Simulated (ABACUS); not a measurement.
# SnS (Cmcm) in ABACUS: further runs, part 2 of 2

ABACUS 3.10.1. Earlier steps stand in the parts before.

### 3 Single point, PBE

File run_abacus.py:

```python
"""ABACUS run from a structure file: ASE reads it, the script writes STRU, KPT and INPUT."""
import re
import subprocess
import spglib
from ase import Atoms
from ase.io import read
from ase.units import Bohr

atoms = read("SnS.cif")
cell, frac, numbers = spglib.standardize_cell((atoms.cell[:], atoms.get_scaled_positions(), atoms.numbers), to_primitive=True, symprec=1e-4)
atoms = Atoms(numbers=numbers, cell=cell, scaled_positions=frac, pbc=True)  # the primitive cell
atoms = atoms[(-atoms.numbers).argsort(kind="stable")]  # ABACUS lists atoms element by element
pseudo = {'Sn': 'Sn.upf', 'S': 'S.upf'}
orbital = {'Sn': 'Sn_confined-atom_8au_3s3p3d1f.orb', 'S': 'S_confined-atom_7au_3s3p2d1f.orb'}
magmoms = None
kmesh = [6, 6, 6]
params = {
    'suffix': 'SnS',
    'calculation': 'scf',
    'basis_type': 'lcao',
    'pseudo_dir': './',
    'orbital_dir': './',
    'symmetry': 1,
    'dft_functional': 'pbe',
    'ecutwfc': 100,
    'pseudo_rcut': 10,
    'nspin': 1,
    'nbands': 30,
    'ks_solver': 'genelpa',
    'smearing_method': 'fd',
    'smearing_sigma': 0.00367493,
    'scf_thr': 1e-07,
    'scf_nmax': 100,
    'mixing_type': 'broyden',
    'mixing_beta': 0.7,
    'cal_force': 1,
    'cal_stress': 1,
    'out_mul': 1,
    'out_chg': 1,
}

symbols = atoms.get_chemical_symbols()
elements = list(dict.fromkeys(symbols))
lines = ["ATOMIC_SPECIES"] + [f"{e} {atoms.get_masses()[symbols.index(e)]:.4f} {pseudo[e]}" for e in elements]
if orbital:
    lines += ["", "NUMERICAL_ORBITAL"] + [orbital[e] for e in elements]
lines += ["", "LATTICE_CONSTANT", f"{1 / Bohr:.10f}", "", "LATTICE_VECTORS"]
lines += [" ".join(f"{x:.10f}" for x in v) for v in atoms.cell]
lines += ["", "ATOMIC_POSITIONS", "Direct"]
for e in elements:
    lines += ["", e, "0.0", str(symbols.count(e))]
    for i, p in enumerate(atoms.get_scaled_positions(wrap=False)):
        if symbols[i] == e:
            mag = "" if magmoms is None else " mag " + " ".join(str(x) for x in (magmoms[i] if isinstance(magmoms[i], list) else [magmoms[i]]))
            lines.append(" ".join(f"{x:.10f}" for x in p) + " 1 1 1" + mag)
open("STRU", "w").write("\n".join(lines) + "\n")
open("KPT", "w").write("K_POINTS\n0\nGamma\n%d %d %d 0 0 0\n" % tuple(kmesh))
open("INPUT", "w").write("INPUT_PARAMETERS\n" + "".join(f"{k:<20s}{v}\n" for k, v in params.items()))

done = subprocess.run(['mpirun', '-np', '4', 'abacus'])
if done.returncode:
    raise SystemExit(done.returncode)
log = open("OUT.SnS/running_scf.log").read()
print("final energy (eV):", re.findall(r"FINAL_ETOT_IS (\S+)", log))
```

File SnS.cif:

```cif
data_SnS
_cell_length_a 4.14800000
_cell_length_b 11.48000000
_cell_length_c 4.17700000
_cell_angle_alpha 90.00000000
_cell_angle_beta 90.00000000
_cell_angle_gamma 90.00000000
_space_group_name_H-M_alt 'Cmcm'
_space_group_name_Hall '-C 2c 2'
_space_group_IT_number 63
loop_
_space_group_symop_operation_xyz
'x,y,z'
'-x,-y,-z'
'-x,-y,z+1/2'
'x,y,-z+1/2'
'x,-y,-z'
'-x,y,z'
'-x,y,-z+1/2'
'x,-y,z+1/2'
'x+1/2,y+1/2,z'
'-x+1/2,-y+1/2,-z'
'-x+1/2,-y+1/2,z+1/2'
'x+1/2,y+1/2,-z+1/2'
'x+1/2,-y+1/2,-z'
'-x+1/2,y+1/2,z'
'-x+1/2,y+1/2,-z+1/2'
'x+1/2,-y+1/2,z+1/2'
loop_
_atom_site_label
_atom_site_type_symbol
_atom_site_symmetry_multiplicity
_atom_site_Wyckoff_symbol
_atom_site_fract_x
_atom_site_fract_y
_atom_site_fract_z
_atom_site_occupancy
Sn1 Sn 4 c 0.0000000000 0.8800000000 0.7500000000 1
S1 S 4 c 0.0000000000 0.6510000000 0.7500000000 1
```

Potentials or basis: PseudoDojo NC SR 0.4.1 PBE standard, TZDP LCAO (the cutoffs set its grid).

Run with:

```console
OMP_NUM_THREADS=1 python run_abacus.py > log
```

Hardware: 4 MPI ranks of Intel Xeon 6975P-C (Granite Rapids), shared host.

The run converged. Its results:

| Property | Result |
| --- | --- |
| Free energy | -4891.1666 eV |
| Pressure | -1.1 GPa |
| Largest force | 0.373 eV/Å |
| Band gap on the k mesh | 0.64 eV, indirect (least direct gap 0.68 eV) |
| Mulliken charges | Sn +0.23; S -0.23 e |

Forces in eV/Å, atoms in the order of the input:
```
Sn   0.000 -0.373  0.000
Sn   0.000  0.373  0.000
S    0.000 -0.037  0.000
S    0.000  0.037  0.000
```

Stress tensor (GPa, compression positive):
```
-1.74  0.00  0.00
 0.00  0.20  0.00
 0.00  0.00 -1.75
```

Levels at points of the mesh, in eV from the valence-band top:
| k point | band 16 | band 17 | band 18 | band 19 | band 20 | band 21 | band 22 | band 23 | band 24 | band 25 |
| --- | --- | --- | --- | --- | --- | --- | --- | --- | --- | --- |
| (0.00, 0.00, 0.00) | -3.43 | -3.00 | -2.16 | -1.68 | -0.52 | 3.89 | 3.92 | 4.08 | 4.39 | 5.16 |
| (0.50, 0.00, 0.00) | -2.67 | -1.93 | -1.74 | -0.77 | -0.17 | 1.45 | 1.52 | 1.55 | 2.85 | 3.31 |
| (0.50, 0.50, 0.00) | -3.05 | -2.20 | -1.93 | -1.66 | -0.59 | 0.64 | 3.39 | 4.05 | 4.46 | 4.79 |
| (0.00, 0.00, 0.50) | -3.50 | -1.77 | -1.77 | -0.37 | -0.37 | 1.27 | 1.27 | 2.03 | 2.03 | 5.25 |
| (0.50, 0.00, 0.50) | -4.80 | -3.65 | -3.65 | -1.69 | -1.69 | 2.62 | 2.62 | 4.49 | 4.49 | 6.57 |
| (0.50, 0.50, 0.50) | -1.90 | -1.71 | -1.71 | -1.02 | -1.02 | 1.88 | 1.88 | 2.57 | 2.57 | 3.26 |

Caveat: the atomic orbitals were generated for these runs and aren't a published set; Mulliken charges move with the basis; spin-orbit coupling is left out, which moves the levels of the heavy elements; the cell was measured hot, at 905 K; the basis of atomic orbitals isn't converged, which shifts pressures, moduli and gaps. A k mesh can miss the band edges.

### 4 Relaxation of cell and atoms, PBE

File INPUT:

```
INPUT_PARAMETERS
suffix              SnS
calculation         cell-relax
basis_type          lcao
pseudo_dir          ./
orbital_dir         ./
symmetry            1
dft_functional      pbe
ecutwfc             100
pseudo_rcut         10
nspin               1
nbands              24
ks_solver           genelpa
smearing_method     fd
smearing_sigma      0.00367493
scf_thr             1e-07
scf_nmax            100
mixing_type         broyden
mixing_beta         0.7
cal_force           1
cal_stress          1
out_mul             1
relax_nmax          60
force_thr_ev        0.01
relax_method        cg
out_stru            1
stress_thr          0.5
```

File STRU:

```
ATOMIC_SPECIES
Sn 118.7100 Sn.upf
S 32.0600 S.upf

NUMERICAL_ORBITAL
Sn_confined-atom_8au_3s3p3d1f.orb
S_confined-atom_7au_3s3p2d1f.orb

LATTICE_CONSTANT
1.8897261246

LATTICE_VECTORS
2.0740000000 -5.7400000000 0.0000000000
2.0740000000 5.7400000000 0.0000000000
0.0000000000 0.0000000000 4.1770000000

ATOMIC_POSITIONS
Direct

Sn
0.0
2
0.1200000000 0.8800000000 0.7500000000 1 1 1
0.8800000000 0.1200000000 0.2500000000 1 1 1

S
0.0
2
0.3490000000 0.6510000000 0.7500000000 1 1 1
0.6510000000 0.3490000000 0.2500000000 1 1 1
```

File KPT:

```
K_POINTS
0
Gamma
6 6 6 0 0 0
```

Potentials or basis: PseudoDojo NC SR 0.4.1 PBE standard, TZDP LCAO (the cutoffs set its grid).

Run with:

```console
OMP_NUM_THREADS=1 mpirun -np 4 abacus > log
```

running log:

```text
ABACUS v3.10.1

               Atomic-orbital Based Ab-initio Computation at UStc

 ------------------------------------------------------------------------------------

 READING GENERAL INFORMATION
                           global_out_dir = OUT.SnS/
                           global_in_card = INPUT
                               pseudo_dir = ./
                              orbital_dir = ./
                                    DSIZE = 4
                                    GSIZE = 1

 READING UNITCELL INFORMATION
                                    ntype = 2
                  lattice constant (Bohr) = 1.88973
              lattice constant (Angstrom) = 1

 READING ATOM TYPE 1
                               atom label = Sn
                      L=0, number of zeta = 3
                      L=1, number of zeta = 3
                      L=2, number of zeta = 3
                      L=3, number of zeta = 1
             number of atom for this type = 2

 READING ATOM TYPE 2
                               atom label = S
                      L=0, number of zeta = 3
                      L=1, number of zeta = 3
                      L=2, number of zeta = 2
                      L=3, number of zeta = 1
             number of atom for this type = 2

                        TOTAL ATOM NUMBER = 4
DIRECT COORDINATES
    atom                   x                   y                   z     mag                  vx                  vy                  vz
taud_Sn1            0.1200000000        0.8800000000        0.7500000000  0.0000        0.0000000000        0.0000000000        0.0000000000
taud_Sn2            0.8800000000        0.1200000000        0.2500000000  0.0000        0.0000000000        0.0000000000        0.0000000000
taud_S1            0.3490000000        0.6510000000        0.7500000000  0.0000        0.0000000000        0.0000000000        0.0000000000
taud_S2            0.6510000000        0.3490000000        0.2500000000  0.0000        0.0000000000        0.0000000000        0.0000000000
[... 4 lines left out ...]
 Lattice vectors: (Cartesian coordinate: in unit of a_0)
               +2.074               -5.74                  +0
               +2.074               +5.74                  +0
                   +0                  +0              +4.177
 Reciprocal vectors: (Cartesian coordinate: in unit of 2 pi/a_0)
             +0.24108           -0.087108                  +0
             +0.24108           +0.087108                  -0
                   -0                  -0           +0.239406
 The esolver type has been set to : ksdft_lcao

                PAO radial cut off (Bohr) = 10

 Read in pseudopotential file is Sn.upf
                     pseudopotential type = NC
          exchange-correlation functional = PBE
                 nonlocal core correction = 1
                        valence electrons = 14
                                     lmax = 2
                           number of zeta = 3
                     number of projectors = 6
                           L of projector = 0
                           L of projector = 0
                           L of projector = 1
                           L of projector = 1
                           L of projector = 2
                           L of projector = 2
                PAO radial cut off (Bohr) = 10

 Read in pseudopotential file is S.upf
                     pseudopotential type = NC
          exchange-correlation functional = PBE
                 nonlocal core correction = 1
                        valence electrons = 6
                                     lmax = 2
                           number of zeta = 2
                     number of projectors = 6
                           L of projector = 0
                           L of projector = 0
                           L of projector = 1
                           L of projector = 1
                           L of projector = 2
                           L of projector = 2
     initial pseudo atomic orbital number = 26

 SETUP THE ELECTRONS NUMBER
            electron number of element Sn = 14
      total electron number of element Sn = 28
[... 58 lines left out ...]

 The lattice vectors have been changed (STRU_SIMPLE.cif)

(for optimal symmetric configuration:)
                             BRAVAIS TYPE = 11
                     BRAVAIS LATTICE NAME = 11. Orthorhombic C (base-centered)
                                    ibrav = 11
                                    IBRAV = 11
                                  BRAVAIS = BASE CENTERED ORTHORHOMBIC CELL
                       LATTICE CONSTANT A = 4.148
                                B/A RATIO = 2.7676
                                C/A RATIO = 1.00699
Original cell was already a primitive cell.
                        ROTATION MATRICES = 8
              PURE POINT GROUP OPERATIONS = 4
                   SPACE GROUP OPERATIONS = 8
                                       C2 = 1
                                       C3 = 0
                                       C4 = 0
                                       C6 = 0
                                       S1 = 1
                                       S3 = 0
                                       S4 = 0
                                       S6 = 0
                              POINT GROUP = C_2h
                                       C2 = 3
                                       C3 = 0
                                       C4 = 0
                                       C6 = 0
                                       S1 = 3
                                       S3 = 0
                                       S4 = 0
                                       S6 = 0
               POINT GROUP IN SPACE GROUP = D_2h

 SETUP K-POINTS
                                    nspin = 1
                   Input type of k points = Monkhorst-Pack(Gamma)
                                   nkstot = 216
                       right hand lattice = 1
(for reciprocal lattice: )
                             BRAVAIS TYPE = 11
                     BRAVAIS LATTICE NAME = 11. Orthorhombic C (base-centered)
                                    ibrav = 11
                       right hand lattice = 1
(for k-lattice: )
                             BRAVAIS TYPE = 11
                     BRAVAIS LATTICE NAME = 11. Orthorhombic C (base-centered)
                                    ibrav = 11
                       right hand lattice = 1
                        ROTATION MATRICES = 8
                               nkstot_ibz = 52
K-POINTS REDUCTION ACCORDING TO SYMMETRY
     IBZ    DIRECT_X    DIRECT_Y    DIRECT_Z  WEIGHT  ibz2bz
       1  0.00000000  0.00000000  0.00000000  0.0046       0
       2  0.16666667  0.00000000  0.00000000  0.0185       1
       3  0.33333333  0.00000000  0.00000000  0.0185       2
       4  0.50000000  0.00000000  0.00000000  0.0093       3
       5  0.16666667  0.16666667  0.00000000  0.0093       7
       6  0.33333333  0.16666667  0.00000000  0.0185       8
[... 22 lines left out ...]
      29  0.33333333  0.00000000  0.33333333  0.0370      74
      30  0.50000000  0.00000000  0.33333333  0.0185      75
[... 22 further k points ...]

                               nkstot now = 52
[... K-POINTS DIRECT COORDINATES: 52 rows ...]

           k-point number in this process = 52
       minimum distributed K point number = 52
[... stars of the k points ...]

[... K-POINTS CARTESIAN COORDINATES: 52 rows ...]

[... K-POINTS DIRECT COORDINATES: 52 rows ...]

 SETUP PLANE WAVES FOR WAVE FUNCTIONS
     energy cutoff for wavefunc (unit:Ry) = 100
              fft grid for wave functions = [ 75, 75, 54 ]
                    number of plane waves = 14643
                         number of sticks = 793

 PARALLEL PW FOR WAVE FUNCTIONS
     PROC   COLUMNS(POT)             PW
        1            198           3660
        2            198           3660
        3            199           3663
        4            198           3660
 --------------- sum -------------------
        4            793          14643

 SET NONLOCAL PSEUDOPOTENTIAL PROJECTORS
 SET NONLOCAL PSEUDOPOTENTIAL PROJECTORS
 max number of nonlocal projetors among all species is 6

 -------------------------------------------
 STEP OF RELAXATION : 1
 -------------------------------------------

 SETUP SEARCHING RADIUS FOR PROGRAM TO SEARCH ADJACENT ATOMS
                  longest orb rcut (Bohr) = 8
   longest nonlocal projector rcut (Bohr) = 2.66
                     search radius (Bohr) = 21.3
              searching radius is (Bohr)) = 21.3
         searching radius unit is (Bohr)) = 1.89
                         PeriodicBoundary = 1
                        Radius(unit:lat0) = 11.3
                                   glayer = [ 4, 4, 4 ]
                             glayer_minus = [ 3, 3, 3 ]

Find the coordinate range of the input atom(unit:lat0).
                                  min_tau = [ -10.4, -38.8, -11.5 ]
                                  max_tau = [ 14.5, 38.8, 15.7 ]
                                BoxNumber = [ 7, 7, 7 ]

 SETUP EXTENDED REAL SPACE GRID FOR GRID INTEGRATION
                          real space grid = [ 75, 75, 54 ]
                 big cell numbers in grid = [ 15, 15, 27 ]
             meshcell numbers in big cell = [ 5, 5, 2 ]
                        extended fft grid = [ 17, 17, 28 ]
                dimension of extened grid = [ 50, 50, 84 ]
                            UnitCellTotal = 125
              Atom number in sub-FFT-grid = 4
    Local orbitals number in sub-FFT-grid = 126
                                ParaV.nnr = 120637
                                 init_chg = atomic

 LCAO ALGORITHM --------------- ION=   1  ELEC=   1--------------------------------

 Density error is 0.0639818509642
----------------------------------------------------------
     Energy           Rydberg                 eV
----------------------------------------------------------
 E_KohnSham     -359.4264998332      -4890.2484099274
 E_Harris       -361.2943646606      -4915.6620146745
 E_Fermi        0.6010215022         8.1773170502
----------------------------------------------------------
[... 1043 lines left out ...]
 Largest gradient in stress is 0.385609 kbar.
 Threshold is 0.500000 kbar.

 Relaxation is converged!

 --------------------------------------------
 !FINAL_ETOT_IS -4891.2155876758661179 eV
 --------------------------------------------
```

Hardware: 4 MPI ranks of Intel Xeon 6975P-C (Granite Rapids), shared host.

Results:

```
Free energy                            : -4891.2156 eV
Relaxed volume                         : 25.17 Å³/atom
Relaxed cell                           : a = 6.272 Å, b = 6.272 Å, c = 4.124 Å, α = 90.00°, β = 90.00°, γ = 141.64°
Space group after relaxing (to 0.05 Å) : Cmcm (No. 63)
Energy gained by relaxing              : 12.3 meV/atom
Ionic steps                            : 9
Pressure after relaxing                : 0.0 GPa
Largest force after relaxing           : 0.004 eV/Å
Mulliken charges                       : Sn +0.15; S -0.15 e
```

Forces in eV/Å, atoms in the order of the input:
```
Sn   0.000 -0.004  0.000
Sn   0.000  0.004  0.000
S    0.000  0.000  0.000
S    0.000  0.000  0.000
```

Step by step:
```csv
step,energy change (eV),largest force (eV/Å),pressure (GPa),volume (Å³)
1,0.0000,0.3727,-1.10,99.45
2,-0.0244,0.1743,0.56,96.93
3,-0.0246,0.1539,0.74,96.68
4,-0.0341,0.1833,0.37,97.59
5,-0.0370,0.2089,0.07,98.42
6,-0.0454,0.1140,0.02,99.37
7,-0.0486,0.0261,-0.01,100.43
8,-0.0490,0.0047,-0.02,100.65
9,-0.0490,0.0045,-0.03,100.70
```

Final structure:
```xyz
4
Lattice="2.0606 -5.9243 0.0000 2.0606 5.9243 0.0000 0.0000 0.0000 4.1243" Properties=species:S:1:pos:R:3 pbc="T T T"
Sn    2.0606    4.3976    3.0932
Sn    2.0606   -4.3976    1.0311
S     2.0606    1.7808    3.0932
S     2.0606   -1.7808    1.0311
```

Caveat: the atomic orbitals were generated for these runs and aren't a published set; Mulliken charges move with the basis; the basis of atomic orbitals isn't converged, which shifts pressures, moduli and gaps. PBE usually gives volumes a little too large and moduli too small.

### 5 The runs side by side

```tsv
task	level	potentials or basis	cell	cutoff (eV)	SCF threshold on the density	eigensolver	max steps of the relaxation	force threshold	optimiser	gap on the mesh (eV)	pressure (GPa)	largest force (eV/Å)
single point	PBEsol	SG15 ONCV 1.2 PBE, plane waves	as given	993	1e-08	dav	-	-	-	0.57	-4.2	0.46
single point	PBE	PseudoDojo NC SR 0.4.1 PBE standard, TZDP LCAO (the cutoffs set its grid)	as given	1361	1e-07	genelpa	-	-	-	0.64	-1.1	0.37
relaxation of cell and atoms	PBE	PseudoDojo NC SR 0.4.1 PBE standard, TZDP LCAO (the cutoffs set its grid)	relaxed	1361	1e-07	genelpa	60	0.01 eV/Å	cg	-	0.0	-
```

Alike in all rows: no spin polarisation; k mesh 6 × 6 × 6; smearing fermi-dirac 0.05 eV.

Caveats: spin-orbit coupling is left out, which moves the levels of the heavy elements (some runs); the cell was measured hot, at 905 K (some runs); the atomic orbitals were generated for these runs and aren't a published set (some runs); the basis of atomic orbitals isn't converged, which shifts pressures, moduli and gaps (some runs); the potentials were made for another functional, which shifts forces and pressure (some runs).

Total energies depend on the potentials used, so only differences within one code and one set of settings carry meaning.
